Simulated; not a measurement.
The system is Al2O3.

```
Al O
1.0
     2.88432    0.00000    0.00000
    -1.44216    2.49790    0.00000
     0.00000    0.00000    9.33675
Al O
2 3
Direct
  0.00000 0.00000 0.85001
  0.00000 0.00000 0.14999
  0.33333 0.66667 0.77768
  0.66667 0.33333 0.00000
  0.33333 0.66667 0.22232
```

Measurements of this composition are mostly on another form, of space group No. 167.

Base run:

- Program: an electronic-structure code
- Functional: r2SCAN
- Potentials or basis: all-electron LAPW, scalar-relativistic
- Cutoff: 406 eV (chosen from the basis error)
- Basis error allowed: 0.002 eV/atom
- k mesh: 11 × 11 × 3
- Occupations: fermi-dirac, width 0.05 eV
- Spin: no spin polarisation

Its results: band gap on the k mesh 5.65 eV, indirect (least direct gap 5.88 eV); pressure -4.5 GPa; largest force 0.377 eV/Å.

**Question.** The run is repeated on the same cell with these changes: functional from r2SCAN to LDA. What comes out?

**Answer.** Band gap on the k mesh 4.78 eV, indirect (least direct gap 5.02 eV); pressure -6.8 GPa; largest force 0.491 eV/Å.

r2SCAN gives the wider gap, since meta-GGAs in the generalised Kohn-Sham scheme recover part of the derivative discontinuity.

Wall time of the runs with 5 atoms in the input: LDA band structure, 28 s; r2SCAN band structure, 33 s. They ran on 4 threads of Intel Xeon at 2.5 GHz (Skylake/Cascade Lake). The times give a sense of scale, and aren't a controlled comparison. The hosts were shared, so the times are rough. The program was a development build.
